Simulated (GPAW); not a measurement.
Ni3Pt:

```
CELL_PARAMETERS angstrom
3.62457 0.00000 0.00000
0.00000 3.62457 0.00000
0.00000 0.00000 3.62457
ATOMIC_POSITIONS crystal
Pt 0.00000 0.00000 0.00000
Ni 0.50000 0.50000 0.00000
Ni 0.00000 0.50000 0.50000
Ni 0.50000 0.00000 0.50000
```

The cell comes from a database or a generator and needn't be the stable form of this composition.

| Item | Value |
| --- | --- |
| Program | GPAW 26.7.0 |
| Task | relaxation of cell and atoms |
| Functional | PBEsol |
| Dispersion | D4 |
| Potentials or basis | PAW data sets generated in the run's folder for this functional |
| Cutoff | 600 eV |
| Basis | pw |
| k mesh | 5 × 5 × 5 |
| Occupations | fermi-dirac, width 0.05 eV |
| Spin | collinear spin, ferromagnetic start |
| Starting moments | [0.0, 1.0, 1.0, 1.0] μB |

At the start: pressure -5.6 GPa; volume 11.90 Å³/atom.

Question: Where does the relaxation end?

Answer: Over 3 steps the energy falls by 4.7 meV/atom and the volume is 11.61 Å³/atom (-2.5 %); space group Pm-3m (No. 221, to 0.05 Å); moment 2.63 μB per cell.

The path:
```tsv
step	energy change (eV)	largest force (eV/Å)	pressure (GPa)	volume (Å³)
1	0.0000	0.0000	-5.59	47.62
2	-0.0065	0.0000	-4.61	47.41
3	-0.0190	0.0000	0.17	46.45
```

Final structure:
```xyz
4
Lattice="3.5947 0.0000 0.0000 0.0000 3.5947 0.0000 0.0000 0.0000 3.5947" Properties=species:S:1:pos:R:3 pbc="T T T"
Pt    0.0000    0.0000    0.0000
Ni    1.7973    1.7973    0.0000
Ni    0.0000    1.7973    1.7973
Ni    1.7973    0.0000    1.7973
```

Caveat: each step starts from the last one's moments, so a moment once lost doesn't come back; the stock nickel data set gives pressures a few GPa off other programs; the real-space grid changes only in steps as the cell moves; pairwise dispersion overbinds metals, which lowers pressure and volume.

Timing: the PBEsol+D4 cell relaxation behind this (4 atoms in its input) took 1.8 min of wall time on one thread of AMD EPYC 7R43 (Zen 3). The host was shared, so the time is rough.
